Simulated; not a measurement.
TiAl2: a faulty run and its cure

Intended: TiAl2, PBE, plane waves and PAW. The input:

```yaml
crystal:
  lattice:
    - [1.97955, -6.0472, 0.0]
    - [1.97955, 6.0472, 0.0]
    - [0.0, 0.0, 4.0315]
  atoms:
    - { symbol: Ti, position: [0.649, 0.351, 0.0] }
    - { symbol: Ti, position: [0.351, 0.649, 0.0] }
    - { symbol: Al, position: [0.0, 0.0, 0.0] }
    - { symbol: Al, position: [0.824, 0.176, 0.5] }
    - { symbol: Al, position: [0.176, 0.824, 0.5] }
    - { symbol: Al, position: [0.5, 0.5, 0.5] }
basis:
  ecutwfc: 420
kpoints:
  mp_grid: { grid: [10, 10, 10] }
hamiltonian:
  xc: pbe
scf:
  occupations: { method: gaussian, width: 0.1 }
  max_iter: 12
  convergence: { dr2_threshold: "1e-19 eV" }
output:
  forces: true
  stress: true
  eigenvalues: true
```

Command:

```bash
dft run input.yaml --threads 1 --pin off --max-ram 2560MiB --backend cpu --events-out ev --progress --plain --runs-dir out
```

From the log (HF is the Harris–Foulkes energy, dr2 the density residual in eV):

```text
Pseudopotential: Ti, paw, valence charge 12, recommended cutoff 420 eV (normal)
Pseudopotential: Al, paw, valence charge 3, recommended cutoff 420 eV (normal)
Crystal: 6 atoms, lattice volume = 96.520 Å³
Basis set: ecut = 420 eV, 1899 PW (Γ), exchange–correlation on 90×90×54 points (8 copies of the dense FFT grid, shifted against one another)
Bands: 24, of which v1, the nominal top of the filled ones, is band 18 counted from 1 (17 counted from 0)
Symmetry: 8 space group operations
Space group: Cmmm (ITA 65), of the structure as read, at distance tolerance 4.6e-5 Å
k-points: 186 of 1000
Initial density: superposition of atomic densities, corrected by the library's trained network
SCF iter   1: HF=-7151.826324 eV  Δρ=2.71e-3  dr2=4.41e-3
SCF iter   2: HF=-7151.825809 eV  Δρ=1.47e-3  dr2=1.42e-3
SCF iter   3: HF=-7151.825826 eV  Δρ=2.35e-4  dr2=9.34e-5
SCF iter   4: HF=-7151.826015 eV  Δρ=7.85e-5  dr2=7.98e-6
   ...
SCF iter  10: HF=-7151.826012 eV  Δρ=9.32e-9  dr2=7.31e-14
SCF iter  11: HF=-7151.826012 eV  Δρ=2.92e-9  dr2=8.90e-15
SCF iter  12: HF=-7151.826012 eV  Δρ=1.08e-9  dr2=1.23e-15
Error: did not converge after 12 iterations: dr2 = 1.23e-15 (threshold 1.00e-19), under the density mixer `msr1`, which `scf.mixing.algorithm: auto` chose by the deck's other keys (type `scf.mixing.algorithm: msr1` to keep it); raise `scf.max_iter`, which need not help a stalled SCF …
```

Task: What is wrong, and how is it cured?

Result: The fault is an SCF threshold too tight for the iterations allowed. The residual can't fall so far within the iterations allowed. The cure is the default threshold.

The change to the input:

```diff
 scf:
-  max_iter: 12
-  convergence: { dr2_threshold: "1e-19 eV" }
```

With the mended input the run converges and gives a pressure of -0.07 GPa, a largest force of 0.887 eV/Å, no gap.

The mended run took 49 s on 1 thread of Intel(R) Xeon(R) Processor @ 2.50GHz (Skylake/Cascade Lake), with other jobs on the host, peak memory 0.61 GiB.